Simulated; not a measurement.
**MgO: the effect of functional**

MgO:

```
CELL_PARAMETERS angstrom
3.24026 0.00000 0.00000
-1.62013 2.80615 0.00000
0.00000 0.00000 4.88116
ATOMIC_POSITIONS crystal
Mg 0.66667 0.33333 0.50216
Mg 0.33333 0.66667 0.00216
O 0.66667 0.33333 0.90244
O 0.33333 0.66667 0.40244
```

Measurements of this composition are mostly on another form, of space group No. 225.

The cell isn't the ideal one: volume scaled by 0.94.

Alike in all runs:

| Quantity | Value |
| --- | --- |
| Program | unnamed code |
| Task | single point |
| Potentials or basis | all-electron LAPW, scalar-relativistic |
| Basis error allowed | 0.002 eV/atom |
| k mesh | 9 × 9 × 6 |
| Occupations | fermi-dirac, width 0.05 eV |
| Spin | no spin polarisation |

**Question.** One run gave: gap on the mesh 4.51 eV; pressure 8.1 GPa; largest force 0.04 eV/Å. Which functional did it use?
A. r2SCAN
B. LDA
C. PBEsol

**Answer.** A.

```csv
functional,cutoff,gap on the mesh (eV),pressure (GPa),largest force (eV/Å)
LDA,347 eV (chosen from the basis error),3.71,4.0,0.02
PBEsol,348 eV (chosen from the basis error),3.69,8.8,0.05
r2SCAN,349 eV (chosen from the basis error),4.51,8.1,0.04
```

Caveats: an odd mesh through Γ misses points on the zone boundary, where band edges often lie.

Wall-clock times with 4 atoms in the input: PBEsol single point, 11 s; LDA single point, 12 s; r2SCAN single point, 14 s. They ran on 2 threads of AMD EPYC 7R43 (Zen 3). This isn't a like-for-like benchmark. The hosts were shared with other jobs. The program was a development build.
